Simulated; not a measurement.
Theory: DFT PBE, scalar-relativistic, plane waves, PAW. All cells share a 420 eV cutoff and Γ-centred k meshes spaced at most about 0.3 Å⁻¹ (about 0.25 or finer for metals, 2π included). No spin polarisation.

Temperature and zero-point effects are left out.

Two forms of Bi₂Te₂O were relaxed alike.

A. Space group P4/mbm (No. 127), tetragonal, a = 6.635 Å, c = 6.416 Å. Bi is surrounded by 2 O at 2.42 Å and 2 Te at 3.22 Å; around Te lie 1 Te at 2.92 Å, 2 Bi at 3.22 Å and 4 Te at 3.55 Å; around O lie 4 Bi at 2.42 Å.

B. Space group I4/mmm (No. 139), tetragonal, a = 6.121 Å, c = 11.647 Å. Around Bi lie 1 O at 2.07 Å and 4 Te at 3.17 Å; Te is surrounded by 4 Bi at 3.17 Å; O is surrounded by 2 Bi at 2.07 Å.

Problem. Which is lower in energy, and by how much?

Solution. B is lower, by 159 meV/atom. A has space group P4/mbm (No. 127), 28.2 Å³/atom and no gap on its mesh; B has space group I4/mmm (No. 139), 43.6 Å³/atom and a gap of 0.68 eV. Counting O or Te atoms around Bi (for each partner element, those within 1.25 times its shortest distance or 1.15 times the sum of covalent radii, where it is the nearest in units of that sum or under 1.3; a plus sign parts groups by distance over the sum of covalent radii), A has Bi 4 and B has Bi 1+4. A holds Te–Te pairs (shortest 2.92 Å); in B the shortest Te–Te distance is 4.33 Å. The lower one is the more open, so pressure narrows the difference. Both come from invented guesses. The lowest form computed isn't among them: it has space group P4/nmm (No. 129), 29.3 Å³/atom, is reached from a Materials Project cell and lies 111 meV/atom below the best shown.

Spin–orbit coupling, which can matter for Bi and Te, is left out. Kohn–Sham gaps at this level usually fall short of measured ones. The missing spin–orbit coupling can work the other way here. Cells relaxed within their symmetry can be saddle points. Some candidate types were left out of the draw beforehand, so a known form may be missing.
